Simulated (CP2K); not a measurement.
# YCuO2 (R-3m) in CP2K: equation of state

How stiff is YCuO2 in PBE, and what volume does it want? The cell is scaled to several volumes.

Everything below comes from runs of CP2K 2026.2. Logs are shortened: lines on timing, memory, paths and dates and some standing lists are left out, and cuts for length are marked.

### Step 1. Starting point

It takes space group R-3m (No. 166, trigonal). Conventional cell: a = 3.531 Å, b = 3.531 Å, c = 17.018 Å, α = 90.00°, β = 90.00°, γ = 120.00°. Around Y (site symmetry -3m) lie 6 O at 2.28 Å. Around Cu (site symmetry -3m) lie 2 O at 1.81 Å. O (site symmetry 3m) has 1 Cu at 1.81 Å as nearest neighbours.

The cell comes from a database or a generator and needn't be the stable form of this composition.

### Step 2. Single point, PBE, 15.31 Å³/atom

ycuo2_eos.inp reads:

```
&GLOBAL
  PROJECT ycuo2_eos
  RUN_TYPE ENERGY_FORCE
  PRINT_LEVEL LOW
&END GLOBAL
&FORCE_EVAL
  METHOD QS
  STRESS_TENSOR ANALYTICAL
  &DFT
    BASIS_SET_FILE_NAME BASIS_MOLOPT_UZH
    POTENTIAL_FILE_NAME POTENTIAL_UZH
    &MGRID
      CUTOFF 600
      REL_CUTOFF 60
      NGRIDS 4
    &END MGRID
    &QS
      METHOD GPW
      EPS_DEFAULT 1.0E-10
    &END QS
    &KPOINTS
      SCHEME MONKHORST-PACK 9 9 9
      GAMMA_CENTERED T
      SYMMETRY T
      SYMMETRY_BACKEND SPGLIB
    &END KPOINTS
    &SCF
      SCF_GUESS ATOMIC
      EPS_SCF 1.0E-6
      MAX_SCF 100
      ADDED_MOS 20
      CHOLESKY OFF
      EPS_EIGVAL 1.0E-7
      &DIAGONALIZATION ON
        ALGORITHM STANDARD
      &END DIAGONALIZATION
      &MIXING ON
        METHOD BROYDEN_MIXING
        ALPHA 0.4
        BETA 1.5
        NBUFFER 8
      &END MIXING
      &SMEAR ON
        METHOD FERMI_DIRAC
        ELECTRONIC_TEMPERATURE [K] 580.226
      &END SMEAR
    &END SCF
    &XC
      &XC_FUNCTIONAL
        &GGA_X_PBE
        &END GGA_X_PBE
        &GGA_C_PBE
        &END GGA_C_PBE
      &END XC_FUNCTIONAL
    &END XC
    &PRINT
      &KPOINTS ON
      &END KPOINTS
      &MULLIKEN ON
        &EACH
          QS_SCF 0
          GEO_OPT 0
          CELL_OPT 0
          MD 0
        &END EACH
        ADD_LAST NUMERIC
      &END MULLIKEN
      &MO ON
        ENERGIES T
        OCCUPATION_NUMBERS T
        &EACH
          QS_SCF 0
          GEO_OPT 0
          CELL_OPT 0
          MD 0
        &END EACH
        ADD_LAST NUMERIC
      &END MO
    &END PRINT
  &END DFT
  &SUBSYS
    &CELL
      A 6.0278593103 0.0000000000 0.0000000000
      B 4.9938646681 3.3758559717 0.0000000000
      C 4.9938646681 1.5295763072 3.0094517545
      PERIODIC XYZ
    &END CELL
    &COORD
      Y   8.0077943232 2.4527161395 1.5047258773
      Cu  0.0000000000 0.0000000000 0.0000000000
      O   14.3108857074 4.3832969389 2.6891250176
      O   1.7047029391 0.5221353400 0.3203267369
    &END COORD
    &KIND Y
      BASIS_SET TZVP-MOLOPT-PBE-GTH-q11
      POTENTIAL GTH-PBE-q11
    &END KIND
    &KIND Cu
      BASIS_SET TZVP-MOLOPT-PBE-GTH-q11
      POTENTIAL GTH-PBE-q11
    &END KIND
    &KIND O
      BASIS_SET TZVP-MOLOPT-PBE-GTH-q6
      POTENTIAL GTH-PBE-q6
    &END KIND
    &PRINT
      &ATOMIC_COORDINATES ON
      &END ATOMIC_COORDINATES
      &CELL ON
      &END CELL
      &SYMMETRY ON
      &END SYMMETRY
    &END PRINT
  &END SUBSYS
  &PRINT
    &FORCES ON
    &END FORCES
    &STRESS_TENSOR ON
    &END STRESS_TENSOR
  &END PRINT
&END FORCE_EVAL
```

Potentials or basis: POTENTIAL_UZH Y GTH-PBE-q11, Cu GTH-PBE-q11, O GTH-PBE-q6; TZVP-MOLOPT-PBE-GTH basis.

Run with:

```console
$ OMP_NUM_THREADS=1 cp2k.psmp -i ycuo2_eos.inp -o ycuo2_eos.out
```

ycuo2_eos.out:

```text

 CP2K| version string:                                       CP2K version 2026.2
 CP2K| Input file name                                             ycuo2_eos.inp

 GLOBAL| Force Environment number                                              1
 GLOBAL| Basis set file name                                    BASIS_MOLOPT_UZH
 GLOBAL| Potential file name                                       POTENTIAL_UZH
 GLOBAL| MM Potential file name                                     MM_POTENTIAL
 GLOBAL| Coordinate file name                                      __STD_INPUT__
 GLOBAL| Method name                                                        CP2K
 GLOBAL| Project name                                                  ycuo2_eos
 GLOBAL| Run type                                                   ENERGY_FORCE
 GLOBAL| FFT library                                                       FFTW3
[... 8 lines left out ...]
 GLOBAL| CPU model name                                                  UNKNOWN

 CELL| Volume [angstrom^3]:                                            61.239890
 CELL| Vector a [angstrom]:       6.028     0.000     0.000   |a| =     6.027859
 CELL| Vector b [angstrom]:       4.994     3.376     0.000   |b| =     6.027859
 CELL| Vector c [angstrom]:       4.994     1.530     3.009   |c| =     6.027859
 CELL| Angle (b,c), alpha [degree]:                                    34.058721
 CELL| Angle (a,c), beta  [degree]:                                    34.058721
 CELL| Angle (a,b), gamma [degree]:                                    34.058721
 CELL| Numerically orthorhombic:                                              NO
 CELL| Periodicity                                                           XYZ

 CELL_REF| Volume [angstrom^3]:                                        61.239890
 CELL_REF| Vector a [angstrom     6.028     0.000     0.000   |a| =     6.027859
 CELL_REF| Vector b [angstrom     4.994     3.376     0.000   |b| =     6.027859
 CELL_REF| Vector c [angstrom     4.994     1.530     3.009   |c| =     6.027859
 CELL_REF| Angle (b,c), alpha [degree]:                                34.058721
 CELL_REF| Angle (a,c), beta  [degree]:                                34.058721
 CELL_REF| Angle (a,b), gamma [degree]:                                34.058721
 CELL_REF| Numerically orthorhombic:                                          NO
 CELL_REF| Periodicity                                                       XYZ

[... 8 lines left out ...]
 TOTAL NUMBERS AND MAXIMUM NUMBERS

  Total number of            - Atomic kinds:                                   3
                             - Atoms:                                          4
                             - Shell sets:                                     4
                             - Shells:                                        35
                             - Primitive Cartesian functions:                 23
                             - Cartesian basis functions:                    117
                             - Spherical basis functions:                    103

  Maximum angular momentum of- Orbital basis functions:                        3
[... 119 lines left out ...]
    10 Broy./Diag. 0.40E+00   14.9     0.00273000      -118.2578000365 -1.11E-02
    11 Broy./Diag. 0.40E+00   14.8     0.00064115      -118.2528490177  4.95E-03
    12 Broy./Diag. 0.40E+00   14.7     0.00020840      -118.2536262502 -7.77E-04
    13 Broy./Diag. 0.40E+00   14.8     0.00002240      -118.2528676269  7.59E-04
    14 Broy./Diag. 0.40E+00   14.7     0.00003337      -118.2526092978  2.58E-04
    15 Broy./Diag. 0.40E+00   14.8     0.00000689      -118.2525614909  4.78E-05
    16 Broy./Diag. 0.40E+00   14.8     0.00000797      -118.2525501809  1.13E-05
    17 Broy./Diag. 0.40E+00   14.8     0.00000162      -118.2525276084  2.26E-05
    18 Broy./Diag. 0.40E+00   14.8     0.00000027      -118.2525278101 -2.02E-07

  *** SCF run converged in    18 steps ***

  Electronic density on regular grids:        -33.9999999829        0.0000000171
  Core density on regular grids:               33.9999999976       -0.0000000024
  Total charge density on r-space grids:        0.0000000147
  Total charge density g-space grids:           0.0000000147

  Overlap energy of the core charge distribution:               0.00000015372424
  Self energy of the core charge distribution:               -219.57939152585524
  Core Hamiltonian energy:                                     62.09841138680542
  Hartree energy:                                              59.15741204478529
  Exchange-correlation energy:                                -19.92895986958284
  Electronic entropic energy:                                  -0.00000000000002
  Fermi energy:                                                 0.25232309456334

  Total energy:                                              -118.25252781012314
  Total energy (extrapolated to T->0):                       -118.25252781012313

 MO| EIGENVALUES AND OCCUPATION NUMBERS FOR K POINT 1
 MO|
 MO|  Index      Eigenvalue [a.u.]        Eigenvalue [eV]             Occupation
 MO|      1              -1.309670             -35.637945               2.000000
 MO|      2              -0.597234             -16.251551               2.000000
 MO|      3              -0.567069             -15.430737               2.000000
 MO|      4              -0.567069             -15.430737               2.000000
 MO|      5              -0.456969             -12.434757               2.000000
 MO|      6              -0.420055             -11.430268               2.000000
[... 591 lines left out ...]
 MO|     36               1.041230              28.333299               0.000000
 MO|     37               1.074507              29.238833               0.000000
 MO| Sum:                                                              34.000000
 MO| E(Fermi):            0.252323 a.u.          6.866061 eV

 [... the levels of further k-points ...]

 !-----------------------------------------------------------------------------!
                     Mulliken Population Analysis

 #  Atom  Element  Kind  Atomic population                           Net charge
       1     Y        1          8.784055                              2.215945
       2     Cu       2         10.637303                              0.362697
       3     O        3          7.289320                             -1.289320
       4     O        3          7.289322                             -1.289322
 # Total charge                             34.000000                  0.000000

 !-----------------------------------------------------------------------------!

 ENERGY| Total FORCE_EVAL ( QS ) energy [hartree]           -118.252533326555636

 FORCES| Atomic forces [hartree/bohr]
 FORCES|   Atom     x               y               z               |f|
 FORCES|      1 -1.38685632E-08 -1.09711198E-08 -3.63077168E-11   1.76834339E-08
 FORCES|      2  1.31543637E-08  5.54626202E-09  1.80064818E-10   1.42769300E-08
 FORCES|      3 -6.66444209E-03 -2.04132998E-03 -1.25234864E-03   7.08168014E-03
 FORCES|      4  6.66444276E-03  2.04133540E-03  1.25234849E-03   7.08168230E-03
 FORCES| Sum    -4.40933436E-11 -1.25790810E-11 -8.95139713E-12
 FORCES| Total atomic force                                       4.67181307E-11

 STRESS| Analytical stress tensor [bar]
 STRESS|                        x                   y                   z
 STRESS|      x        5.08597809930E+04   7.30955168469E+03   4.48435548874E+03
 STRESS|      y        7.30955168469E+03   2.92281500453E+04   1.37295944235E+03
 STRESS|      z        4.48435548874E+03   1.37295944235E+03   2.78325945231E+04
 STRESS| 1/3 Trace                                             3.59735085204E+04
 STRESS| Determinant                                           3.92934813312E+13

 STRESS| Eigenvectors and eigenvalues of the analytical stress tensor [bar]
 STRESS|                        1                   2                   3
 STRESS| Eigenvalues   2.69896727136E+04   2.69902732464E+04   5.39405796013E+04
 STRESS|      x          -0.337515637470     -0.019867154794      0.941110243608
 STRESS|      y           0.831522177140     -0.474887676840      0.288188416335
 STRESS|      z           0.441196173360      0.879822135745      0.176801996783
```

Wall time 4.9 min (1 thread of Arm Neoverse V2, shared host); peak memory 0.86 GiB.

Results:

| Property | Result |
| --- | --- |
| Free energy | -3217.8151 eV |
| Pressure | 3.6 GPa |
| Largest force | 0.364 eV/Å |
| Band gap on the k mesh | 2.71 eV, indirect (least direct gap 2.76 eV) |
| Mulliken charges | Y +2.22; Cu +0.36; O -1.29 e |

Caveat: Mulliken charges move with the basis; an odd mesh through Γ misses points on the zone boundary, where band edges often lie; the basis of atomic orbitals isn't converged, which shifts pressures, moduli and gaps.

### Step 3. Single point, PBE, 15.00 Å³/atom (volume scaled by 0.98)

Changes to ycuo2_eos.inp since step 2:

```diff
@@ -11,2 +11,3 @@
     POTENTIAL_FILE_NAME POTENTIAL_UZH
+    WFN_RESTART_FILE_NAME previous-RESTART.kp
     &MGRID
@@ -27,3 +28,3 @@
     &SCF
-      SCF_GUESS ATOMIC
+      SCF_GUESS RESTART
       EPS_SCF 1.0E-6
@@ -82,5 +83,5 @@
     &CELL
-      A 6.0278593103 0.0000000000 0.0000000000
-      B 4.9938646681 3.3758559717 0.0000000000
-      C 4.9938646681 1.5295763072 3.0094517545
+      A 5.9874026597 0.0000000000 0.0000000000
+      B 4.9603477880 3.3531985375 0.0000000000
+      C 4.9603477880 1.5193103851 2.9892534831
       PERIODIC XYZ
@@ -88,6 +89,6 @@
     &COORD
-      Y   8.0077943232 2.4527161395 1.5047258773
+      Y   7.9540491178 2.4362544613 1.4946267416
       Cu  0.0000000000 0.0000000000 0.0000000000
-      O   14.3108857074 4.3832969389 2.6891250176
-      O   1.7047029391 0.5221353400 0.3203267369
+      O   14.2148366006 4.3538779522 2.6710766548
+      O   1.6932616351 0.5186309704 0.3181768283
     &END COORD
```

Potentials or basis: POTENTIAL_UZH Y GTH-PBE-q11, Cu GTH-PBE-q11, O GTH-PBE-q6; TZVP-MOLOPT-PBE-GTH basis.

Run with:

```console
$ OMP_NUM_THREADS=1 cp2k.psmp -i ycuo2_eos.inp -o ycuo2_eos.out
```

It took 5.9 min on 1 thread of Arm Neoverse V2, shared host; peak memory 0.87 GiB.

It converged, with:

```yaml
Free_energy: -3217.7768 eV
Pressure: 6.5 GPa
Largest_force: 0.399 eV/Å
Band_gap_on_the_k_mesh: 2.72 eV, indirect (least direct gap 2.76 eV)
Mulliken_charges: Y +2.22; Cu +0.36; O -1.29 e
```

Caveat: Mulliken charges move with the basis; an odd mesh through Γ misses points on the zone boundary, where band edges often lie; the basis of atomic orbitals isn't converged, which shifts pressures, moduli and gaps.

### Step 4. Single point, PBE, 15.62 Å³/atom (volume scaled by 1.02)

Changes to ycuo2_eos.inp since step 3:

```diff
@@ -83,5 +83,5 @@
     &CELL
-      A 5.9874026597 0.0000000000 0.0000000000
-      B 4.9603477880 3.3531985375 0.0000000000
-      C 4.9603477880 1.5193103851 2.9892534831
+      A 6.0677800718 0.0000000000 0.0000000000
+      B 5.0269375834 3.3982132853 0.0000000000
+      C 5.0269375834 1.5397062468 3.0293824794
       PERIODIC XYZ
@@ -89,6 +89,6 @@
     &COORD
-      Y   7.9540491178 2.4362544613 1.4946267416
+      Y   8.0608276193 2.4689597661 1.5146912397
       Cu  0.0000000000 0.0000000000 0.0000000000
-      O   14.2148366006 4.3538779522 2.6710766548
-      O   1.6932616351 0.5186309704 0.3181768283
+      O   14.4056625470 4.4123262414 2.7069343115
+      O   1.7159926916 0.5255932907 0.3224481679
     &END COORD
```

Run with:

```console
$ OMP_NUM_THREADS=1 cp2k.psmp -i ycuo2_eos.inp -o ycuo2_eos.out
```

Wall time 3.9 min (1 thread of Arm Neoverse V2, shared host); peak memory 0.85 GiB.

Results (log left out):

| Item | Value |
| --- | --- |
| Free energy | -3217.8326 eV |
| Pressure | 1.0 GPa |
| Largest force | 0.334 eV/Å |
| Band gap on the k mesh | 2.62 eV, indirect (least direct gap 2.76 eV) |
| Mulliken charges | Y +2.21; Cu +0.37; O -1.29 e |

Caveat: Mulliken charges move with the basis; an odd mesh through Γ misses points on the zone boundary, where band edges often lie; the basis of atomic orbitals isn't converged, which shifts pressures, moduli and gaps.

### Step 5. Single point, PBE, 14.70 Å³/atom (volume scaled by 0.96)

Changes to ycuo2_eos.inp since step 4:

```diff
@@ -83,5 +83,5 @@
     &CELL
-      A 6.0677800718 0.0000000000 0.0000000000
-      B 5.0269375834 3.3982132853 0.0000000000
-      C 5.0269375834 1.5397062468 3.0293824794
+      A 5.9463917654 0.0000000000 0.0000000000
+      B 4.9263717368 3.3302307034 0.0000000000
+      C 4.9263717368 1.5089038230 2.9687785016
       PERIODIC XYZ
@@ -89,6 +89,6 @@
     &COORD
-      Y   8.0608276193 2.4689597661 1.5146912397
+      Y   7.8995676195 2.4195672632 1.4843892508
       Cu  0.0000000000 0.0000000000 0.0000000000
-      O   14.4056625470 4.4123262414 2.7069343115
-      O   1.7159926916 0.5255932907 0.3224481679
+      O   14.1174716504 4.3240559344 2.6527810351
+      O   1.6816635886 0.5150785920 0.3159974665
     &END COORD
```

Run with:

```console
$ OMP_NUM_THREADS=1 cp2k.psmp -i ycuo2_eos.inp -o ycuo2_eos.out
```

Wall time 5.2 min (1 thread of Arm Neoverse V2, shared host); peak memory 0.87 GiB.

It converged, with:

* Free energy: -3217.7155 eV
* Pressure: 9.6 GPa
* Largest force: 0.438 eV/Å
* Band gap on the k mesh: 2.71 eV, indirect (least direct gap 2.75 eV)
* Mulliken charges: Y +2.22; Cu +0.35; O -1.28 e

Caveat: Mulliken charges move with the basis; an odd mesh through Γ misses points on the zone boundary, where band edges often lie; the basis of atomic orbitals isn't converged, which shifts pressures, moduli and gaps.

### Step 6. Single point, PBE, 15.92 Å³/atom (volume scaled by 1.04)

Changes to ycuo2_eos.inp since step 5:

```diff
@@ -83,5 +83,5 @@
     &CELL
-      A 5.9463917654 0.0000000000 0.0000000000
-      B 4.9263717368 3.3302307034 0.0000000000
-      C 4.9263717368 1.5089038230 2.9687785016
+      A 6.1071823451 0.0000000000 0.0000000000
+      B 5.0595809499 3.4202802237 0.0000000000
+      C 5.0595809499 1.5497046195 3.0490543454
       PERIODIC XYZ
@@ -89,6 +89,6 @@
     &COORD
-      Y   7.8995676195 2.4195672632 1.4843892508
+      Y   8.1131721224 2.4849924216 1.5245271727
       Cu  0.0000000000 0.0000000000 0.0000000000
-      O   14.1174716504 4.3240559344 2.6527810351
-      O   1.6816635886 0.5150785920 0.3159974665
+      O   14.4992084314 4.4409785134 2.7245122996
+      O   1.7271358135 0.5290063298 0.3245420458
     &END COORD
```

Potentials or basis: POTENTIAL_UZH Y GTH-PBE-q11, Cu GTH-PBE-q11, O GTH-PBE-q6; TZVP-MOLOPT-PBE-GTH basis.

Run with:

```console
$ OMP_NUM_THREADS=1 cp2k.psmp -i ycuo2_eos.inp -o ycuo2_eos.out
```

It took 5.7 min on 1 thread of Arm Neoverse V2, shared host; peak memory 0.85 GiB.

The run converged. Its results:

```
Free energy            : -3217.8314 eV
Pressure               : -1.3 GPa
Largest force          : 0.307 eV/Å
Band gap on the k mesh : 2.54 eV, indirect (least direct gap 2.77 eV)
Mulliken charges       : Y +2.21; Cu +0.37; O -1.29 e
```

Caveat: Mulliken charges move with the basis; an odd mesh through Γ misses points on the zone boundary, where band edges often lie; the basis of atomic orbitals isn't converged, which shifts pressures, moduli and gaps.

[end of part 1 of 2]
